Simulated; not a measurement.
The system is YSb.

```
Sb Y
1.0
     0.00000    3.09500    3.09500
     3.09500    0.00000    3.09500
     3.09500    3.09500    0.00000
Sb Y
1 1
Direct
  0.00000 0.00000 0.00000
  0.50000 0.50000 0.50000
```

Base run:

```yaml
Program: an electronic-structure code
Functional: PBEsol
Potentials_or_basis: all-electron LAPW, scalar-relativistic
Cutoff: 182 eV (chosen from the basis error)
Basis_error_allowed: 0.001 eV/atom
k_mesh: 8 × 8 × 8
Occupations: fermi-dirac, width 0.05 eV
Spin: no spin polarisation
```

Its results: pressure -2.1 GPa.

After a change of settings the same cell gave: pressure -3.9 GPa. Which change was it?
A. functional from PBEsol to PBE; occupations from fermi-dirac, width 0.05 eV to gaussian, width 0.021 eV
B. functional from PBEsol to LDA
C. functional from PBEsol to PBE

B.

LDA binds more tightly than PBEsol, so the same cell stands under less pressure.

Cost: 12 timed runs behind this (inputs of 2 atoms) took 5 to 19 s of wall time each (median 6.9 s), on one thread of various Arm Neoverse and Intel Xeon processors. The hosts were shared, so the times are rough. The program was a development build.
